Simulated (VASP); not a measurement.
The system is Ni3Sn.

```
Ni Sn
1.0
     0.00000    2.99000    2.99000
     2.99000    0.00000    2.99000
     2.99000    2.99000    0.00000
Ni Sn
3 1
Cartesian
  2.9900 2.9900 2.9900
  1.4950 1.4950 1.4950
  4.4850 4.4850 4.4850
  0.0000 0.0000 0.0000
```

| Item | Value |
| --- | --- |
| Program | VASP 6.6.1 |
| Task | relaxation of cell and atoms |
| Functional | PBE |
| Potentials or basis | VASP PAW PBE potentials, release 64 (Ni, Sn_d) |
| Cutoff | 520 eV |
| k mesh | 10 × 10 × 10 |
| Occupations | gaussian, width 0.1 eV |
| Spin | collinear spin, ferromagnetic start |
| Starting moments | [1.0, 1.0, 1.0, 0.0] μB |

At the start: pressure -3.2 GPa; volume 13.37 Å³/atom.

Task: Where does the relaxation end?

Result: Over 3 steps the energy falls by 2.9 meV/atom and the volume is 13.08 Å³/atom (-2.1 %); space group Fm-3m (No. 225, to 0.05 Å); moment 0.00 μB per cell.

The path:
| step | energy change (eV) | largest force (eV/Å) | pressure (GPa) | volume (Å³) |
| --- | --- | --- | --- | --- |
| 1 | 0.0000 | 0.0000 | -3.16 | 53.46 |
| 2 | -0.0033 | 0.0000 | 3.00 | 51.44 |
| 3 | -0.0115 | 0.0000 | 0.04 | 52.34 |

Final structure:
```xyz
4
Lattice="0.0000 2.9689 2.9689 2.9689 0.0000 2.9689 2.9689 2.9689 0.0000" Properties=species:S:1:pos:R:3 pbc="T T T"
Ni    2.9689    2.9689    2.9689
Ni    1.4845    1.4845    1.4845
Ni    4.4534    4.4534    4.4534
Sn    0.0000    0.0000    0.0000
```

The PBE cell relaxation behind this (4 atoms in its input) took 2.2 min of wall time on one MPI rank of Intel Xeon 6975P-C (Granite Rapids). Command: `mpirun -np 1 vasp_std > vasp.out`. The host was shared with other jobs.
